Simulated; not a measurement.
## MnIr under changes of volume

One of the cells (13.535 Å³/atom); the others are scaled copies at fixed shape and fractional positions:

```
CELL_PARAMETERS angstrom
2.72590 0.00000 0.00000
0.00000 2.72590 0.00000
0.00000 0.00000 3.64300
ATOMIC_POSITIONS crystal
Ir 0.00000 0.00000 0.00000
Mn 0.50000 0.50000 0.50000
```

```yaml
Program: an electronic-structure code
Functional: r2SCAN
Potentials_or_basis: all-electron LAPW, scalar-relativistic
Cutoff: 280 eV (chosen from the basis error)
Basis_error_allowed: 0.001 eV/atom
k_mesh: 10 × 10 × 7
Occupations: fermi-dirac, width 0.05 eV
Spin: collinear spin, ferromagnetic start
Starting_moments: "[0.6, 4.0] μB"
```

```tsv
volume (Å³/atom)	energy over the lowest point (meV/atom)	pressure (GPa)	moment (μB per cell)
12.723	70.52	22.4	3.08
12.993	38.08	16.0	3.13
13.264	16.13	10.1	3.16
13.535	?	?	?
13.805	0.00	0.3	3.24
14.076	3.15	-3.5	3.29
14.347	12.20	-6.9	3.34
```

What does the run at 13.535 Å³/atom give?

Energy over the lowest point 3.83 meV/atom; pressure 4.9 GPa; moment 3.19 μB per cell.

Worked out: A Birch-Murnaghan fit of order 3 (a polynomial in V^(-2/3)) to the other rows has its minimum at 13.82 Å³/atom with B0 = V·E''(V) = 212 GPa and B' = 6.6 at fixed shape and positions, which overstates the stiffness. It gives 4.02 meV/atom at 13.535 Å³/atom, against the run's 3.83, and -dE/dV = 4.7 GPa, against 4.9. A straight line through the other rows of the moment, of slope 0.156 μB per Å³/atom, gives 3.21 μB, against the run's 3.19.

Energies are extrapolated to zero smearing.

Caveats: the starting moments weren't kept.

Timing: 7 timed runs behind this (r2SCAN single point; inputs of 2 atoms) took 56 to 62 s of wall time each (median 60 s), on 2 threads of Arm Neoverse V2. Launch command: `dft run input.yaml --threads 2 --pin off --max-ram 6144MiB --backend cpu --events-out ev --progress --plain --runs-dir out`. The hosts were shared with other jobs. The program was a development build.
